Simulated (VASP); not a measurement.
# V2O3 in VASP: single point with LDA

Aim: the single point of V2O3 with LDA.

All numbers are computed with VASP 6.6.1; they aren't measurements. Logs are shortened: lines on timing, memory, paths and dates and some standing lists are left out, and cuts for length are marked.

## Step 1: The cell of the first run

The typed cell holds 10 atoms: a = 4.707 Å, b = 4.707 Å, c = 5.449 Å, α = 115.59°, β = 115.59°, γ = 60.00°.

## Step 2: Single point, LDA, collinear spin, ferromagnetic start

The input, INCAR:

```
ALGO = Normal
EDIFF = 1E-6
ENCUT = 520
GGA = CA
ISIF = 2
ISMEAR = -1
ISPIN = 2
KPAR = 4
LASPH = T
LCHARG = F
LMAXMIX = 4
LORBIT = 11
LREAL = F
LWAVE = F
MAGMOM = 1 1 1 1 0 0 0 0 0 0
NBANDS = 59
NELM = 150
PREC = Accurate
SIGMA = 0.05
```

The input, KPOINTS:

```
k-points
0
Gamma
  10 10 8
```

The input, POSCAR:

```
V2O3
1.0
    4.0760077868     -2.3531019315      0.0169880045
    4.0760077868      2.3531019315      0.0169880045
   -2.7371895466      0.0000000000      4.7114659270
V O
4 6
Direct
    0.1605543135      0.6605523793      0.9816218574
    0.3394476207      0.8394456865      0.5183781426
    0.8394456865      0.3394476207      0.0183781426
    0.6605523793      0.1605543135      0.4816218574
    0.9227763536      0.0772236464      0.2500000000
    0.0772236464      0.9227763536      0.7500000000
    0.4228009218      0.2499819142      0.7499911500
    0.5771990782      0.7500180858      0.2500088500
    0.2499819142      0.4228009218      0.2499911500
    0.7500180858      0.5771990782      0.7500088500
```

Potentials or basis: VASP PAW LDA potentials, release 64 (V_sv, O).

On the command line:

```bash
$ cat potpaw_LDA.64/V_sv/POTCAR potpaw_LDA.64/O/POTCAR > POTCAR
$ mpirun -np 4 vasp_std > vasp.out
```

OUTCAR:

```text
EDIFF = 1E-6
   ENCUT = 520
   GGA = CA
   ISIF = 2
   ISMEAR = -1
   ISPIN = 2
   LASPH = T
   LORBIT = 11
   LREAL = F
   NELM = 150
   PREC = Accurate

 ion  position               nearest neighbor table
   1  0.161  0.661  0.982-   6 1.92   7 1.92  10 1.92   8 1.99   5 1.99   9 1.99   2 2.54   3 2.72
                             3 2.72   3 2.72
   2  0.339  0.839  0.518-   6 1.92  10 1.92   7 1.92   9 1.99   5 1.99   8 1.99   1 2.54   4 2.72
                             4 2.72   4 2.72
   3  0.839  0.339  0.018-   5 1.92   8 1.92   9 1.92   7 1.99   6 1.99  10 1.99   4 2.54   1 2.72
                             1 2.72   1 2.72
   4  0.661  0.161  0.482-   5 1.92   9 1.92   8 1.92  10 1.99   6 1.99   7 1.99   3 2.54   2 2.72
                             2 2.72   2 2.72
   5  0.923  0.077  0.250-   3 1.92   4 1.92   1 1.99   2 1.99
   6  0.077  0.923  0.750-   1 1.92   2 1.92   3 1.99   4 1.99
   7  0.423  0.250  0.750-   1 1.92   2 1.92   3 1.99   4 1.99
   8  0.577  0.750  0.250-   3 1.92   4 1.92   1 1.99   2 1.99
   9  0.250  0.423  0.250-   4 1.92   3 1.92   2 1.99   1 1.99
  10  0.750  0.577  0.750-   2 1.92   1 1.92   4 1.99   3 1.99

  LATTYP: Found a base centered monoclinic cell.
 ALAT       =     8.1520863760
 B/A-ratio  =     0.5773005395
 C/A-ratio  =     0.6684011489
 COS(beta)  =    -0.4987332267

  Lattice vectors:

 A1 = (   4.0760077868,  -2.3531019315,   0.0169880045)
 A2 = (   4.0760077868,   2.3531019315,   0.0169880045)
 A3 = (  -2.7371895466,   0.0000000000,   4.7114659270)

Analysis of symmetry for initial positions (statically):
=====================================================================
 Subroutine PRICEL returns:
 Original cell was already a primitive cell.

 Routine SETGRP: Setting up the symmetry group for a
 base centered monoclinic supercell.

 Subroutine GETGRP returns: Found  4 space group operations
 (whereof  2 operations were pure point group operations)
 out of a pool of  4 trial point group operations.

The static configuration has the point symmetry S_2 .
 The point group associated with its full space group is C_2h.

Analysis of symmetry for dynamics (positions and initial velocities):
=====================================================================
 Subroutine PRICEL returns:
 Original cell was already a primitive cell.

 Routine SETGRP: Setting up the symmetry group for a
 base centered monoclinic supercell.

 Subroutine GETGRP returns: Found  4 space group operations
 (whereof  2 operations were pure point group operations)
 out of a pool of  4 trial point group operations.

The dynamic configuration has the point symmetry S_2 .
 The point group associated with its full space group is C_2h.

Analysis of structural, dynamic, and magnetic symmetry:
=====================================================================
 Subroutine PRICEL returns:
 Original cell was already a primitive cell.

 Routine SETGRP: Setting up the symmetry group for a
 base centered monoclinic supercell.

 Subroutine GETGRP returns: Found  4 space group operations
 (whereof  2 operations were pure point group operations)
 out of a pool of  4 trial point group operations.

The overall configuration has the point symmetry S_2 .
 The point group associated with its full space group is C_2h.

 Subroutine INISYM returns: Found  4 space group operations
 (whereof  2 operations are pure point group operations),
 and found     1 'primitive' translations

----------------------------------------------------------------------------------------

                                     Primitive cell

  volume of cell :      90.5966

  direct lattice vectors                    reciprocal lattice vectors
     4.076007787 -2.353101931  0.016988005     0.122372743 -0.212485483  0.071094092
     4.076007787  2.353101931  0.016988005     0.122372743  0.212485483  0.071094092
    -2.737189547  0.000000000  4.711465927    -0.000882472  0.000000000  0.211735481

  length of vectors
     4.706507917  4.706507917  5.448863900     0.255302837  0.255302837  0.211737320

[... 85 lines left out ...]
   NGXF,Y,Z  is equivalent  to a cutoff of  25.43, 25.43, 25.63 a.u.
 SYSTEM =  unknown system
   PREC   = accura    normal or accurate (medium, high low for compatibility)
   ISTART =      0    job   : 0-new  1-cont  2-samecut
   ICHARG =      2    charge: 1-file 2-atom 10-const
   ISPIN  =      2    spin polarized calculation?
   LNONCOLLINEAR =      F non collinear calculations
   LSORBIT =      F    spin-orbit coupling
   LASPH  =      T    aspherical Exc in radial PAW
   ENCUT  =  520.0 eV  38.22 Ry    6.18 a.u.   8.75  8.75 10.13*2*pi/ulx,y,z
   NELM   =    150;   NELMIN=  2; NELMDL= -5     # of ELM steps
   EDIFF  = 0.1E-05   stopping-criterion for ELM
   LREAL  =      F    real-space projection
   EDIFFG = 0.1E-04   stopping-criterion for IOM
   NSW    =      0    number of steps for IOM
   IBRION =     -1    ionic relax: 0-MD 1-quasi-New 2-CG
   NFREE  =      0    steps in history (QN), initial steepest desc. (CG)
   ISIF   =      2    stress and relaxation
   ISYM   =      2    0-nonsym 1-usesym 2-fastsym
   POTIM  = 0.5000    time-step for ionic-motion
   TEBEG  =    0.0;   TEEND  =   0.0 temperature during run
   PSTRESS=    0.0 pullay stress
   NELECT =      88.0000    total number of electrons
   NUPDOWN=      -1.0000    fix difference up-down
   EMIN   =  10.00;   EMAX   =-10.00  energy-range for DOS
   EFERMI =   0.00;   METHOD = LEGACY
   ISMEAR =    -1;   SIGMA  =   0.05  broadening in eV -4-tet -1-fermi 0-gaus
   EFERMI_NEDOS =   21; number of points for ismear=-14 and -15
   IALGO  =     38    algorithm
   IMIX   =      4    mixing-type and parameters
     AMIX     =   0.40;   BMIX     =  1.00
     AMIX_MAG =   1.60;   BMIX_MAG =  1.00
  volume/ion in A,a.u.               =       9.06        61.14
  Fermi-wavevector in a.u.,A,eV,Ry     =   1.621306  3.063824 35.764730  2.628634
  Thomas-Fermi vector in A             =   2.715104
   LORBIT       =     11    0 simple, 1 ext, 2 COOP (PROOUT), +10 PAW based schemes
   GGA     = CA    functional components
   LHFCALC =     F    Hartree Fock is set to
   AEXX    =    0.0000 exact exchange contribution
   IVDW    =     0    specifies the selected vdW correction
   LEPSILON=     F    determine dielectric tensor
   LRPA    =     F    only Hartree local field effects (RPA)
 spin polarized calculation
  energy-cutoff  :      520.00
  volume of cell :       90.60
 maximum number of plane-waves:      2472
   NGX = 17   NGY = 17   NGZ = 21

 number of electron      87.9999983 magnetization       2.9331159

 Free energy of the ion-electron system (eV)
  ---------------------------------------------------
  ext. energy  EPLUGINS =         0.00000000
  ---------------------------------------------------
  free energy    TOTEN  =       -98.10852228 eV

  energy without entropy =      -98.03861523  energy(sigma->0) =      -98.07356875

 E-fermi :   8.9243     XC(G=0): -13.1364

 val. band max:        8.9243026457   @ k =  -0.3000   0.5000   0.2500
 cond. band min:       8.9243334355   @ k =  -0.2000   0.5000   0.2500
 fundamental gap:      0.0000307897
 Fermi energy:         8.9243110136

 spin component 1

 k-point     1 :       0.0000    0.0000    0.0000
  band No.  band energies     occupation
      1     -55.8558      1.00000
      2     -55.7822      1.00000
      3     -55.7627      1.00000
      4     -55.7019      1.00000
      5     -30.3912      1.00000
      6     -30.3721      1.00000
[... 1405 lines left out ...]
     55      11.5722      0.00000
     56      11.7169      0.00000

 [... further k-points ...]

 spin component 2

 k-point     1 :       0.0000    0.0000    0.0000
  band No.  band energies     occupation
      1     -55.2325      1.00000
      2     -55.1569      1.00000
      3     -55.1377      1.00000
      4     -55.0754      1.00000
      5     -29.8972      1.00000
      6     -29.7266      1.00000
[... 1405 lines left out ...]
     55      11.9753      0.00000
     56      12.1211      0.00000

 [... further k-points ...]

 [bands above 56 left out]

------------------------ aborting loop because EDIFF is reached ----------------------------------------

  FORCE on cell =-STRESS in cart. coord.  units (eV):
  Direction    XX          YY          ZZ          XY          YZ          ZX
  --------------------------------------------------------------------------------------
  -------------------------------------------------------------------------------------
  Total        0.3866151      0.3898473      0.9179362      0.0000000      0.0000000     -0.0021355
  in kB        6.8371846      6.8943450     16.2334554      0.0000000      0.0000000     -0.0377653
  external PRESSURE =       9.9883283 kB  Pullay stress =       0.0000000 kB

 VOLUME and BASIS-vectors are now :
 -----------------------------------------------------------------------------
  energy-cutoff  :      520.00
  volume of cell :       90.60
      direct lattice vectors                 reciprocal lattice vectors
     4.076007787 -2.353101931  0.016988005     0.122372743 -0.212485483  0.071094092
     4.076007787  2.353101931  0.016988005     0.122372743  0.212485483  0.071094092
    -2.737189547  0.000000000  4.711465927    -0.000882472  0.000000000  0.211735481

 POSITION                                       TOTAL-FORCE (eV/Angst)
 -----------------------------------------------------------------------------------
      0.65995      1.17655      4.63883        -0.000400      0.000422     -0.015708
      3.38628      1.17655      2.46235         0.000400      0.000422      0.015708
      4.75487     -1.17655      0.10662         0.000400     -0.000422      0.015708
      2.02855     -1.17655      2.28309        -0.000400     -0.000422     -0.015708
      3.39171     -1.98967      1.19485         0.000000      0.038591      0.000000
      2.02312      1.98967      3.55059         0.000000     -0.038591      0.000000
      0.68940     -0.40666      3.54499        -0.033356      0.019526     -0.000264
      4.72543      0.40666      1.20045         0.033356     -0.019526      0.000264
      2.05799      0.40666      1.18925        -0.033356     -0.019526     -0.000264
      3.35683     -0.40666      3.55619         0.033356      0.019526      0.000264
 -----------------------------------------------------------------------------------
    total drift:                                0.000000      0.000000     -0.000000

  FREE ENERGIE OF THE ION-ELECTRON SYSTEM (eV)
  ---------------------------------------------------
  free  energy   TOTEN  =       -98.1085222815 eV

  energy  without entropy=      -98.0386152282  energy(sigma->0) =      -98.07356875

 total charge

# of ion       s       p       d       tot
------------------------------------------
    1        2.263   6.309   3.164  11.737
    2        2.263   6.309   3.164  11.737
    3        2.263   6.309   3.164  11.737
    4        2.263   6.309   3.164  11.737
    5        1.552   3.507   0.000   5.059
    6        1.552   3.507   0.000   5.059
    7        1.552   3.507   0.000   5.059
    8        1.552   3.507   0.000   5.059
    9        1.552   3.507   0.000   5.059
   10        1.552   3.507   0.000   5.059
--------------------------------------------------
tot         18.366  46.281  12.656  77.303

 magnetization (x)

# of ion       s       p       d       tot
------------------------------------------
    1        0.005   0.008   0.652   0.666
    2        0.005   0.008   0.652   0.666
    3        0.005   0.008   0.652   0.666
    4        0.005   0.008   0.652   0.666
    5       -0.001   0.008   0.000   0.007
    6       -0.001   0.008   0.000   0.007
    7       -0.001   0.008   0.000   0.007
    8       -0.001   0.008   0.000   0.007
    9       -0.001   0.008   0.000   0.007
   10       -0.001   0.008   0.000   0.007
--------------------------------------------------
tot          0.016   0.079   2.610   2.704
```

Run time: 19 min. Hardware: 4 MPI ranks of Intel Xeon Platinum 8259CL at 2.50GHz (Skylake/Cascade Lake), shared host; peak memory 1.4 GiB.

Results:

| Item | Value |
| --- | --- |
| Free energy | -98.1085 eV |
| Pressure | 1.0 GPa |
| Largest force | 0.039 eV/Å |
| Net moment | 2.93 μB per cell |
| Site moments | V +0.67; O +0.01 μB |
| Valence electrons inside the program's atomic spheres | V 11.74; O 5.06 |

Forces in eV/Å, atoms in the order of the input:
```
V    0.000  0.000 -0.016
V    0.000  0.000  0.016
V    0.000  0.000  0.016
V    0.000  0.000 -0.016
O    0.000  0.039  0.000
O    0.000 -0.039  0.000
O   -0.033  0.020  0.000
O    0.033 -0.020  0.000
O   -0.033 -0.020  0.000
O    0.033  0.020  0.000
```

Caveat: semilocal functionals often make such compounds metallic where correlation or magnetic order opens a gap, which also shifts bond lengths.
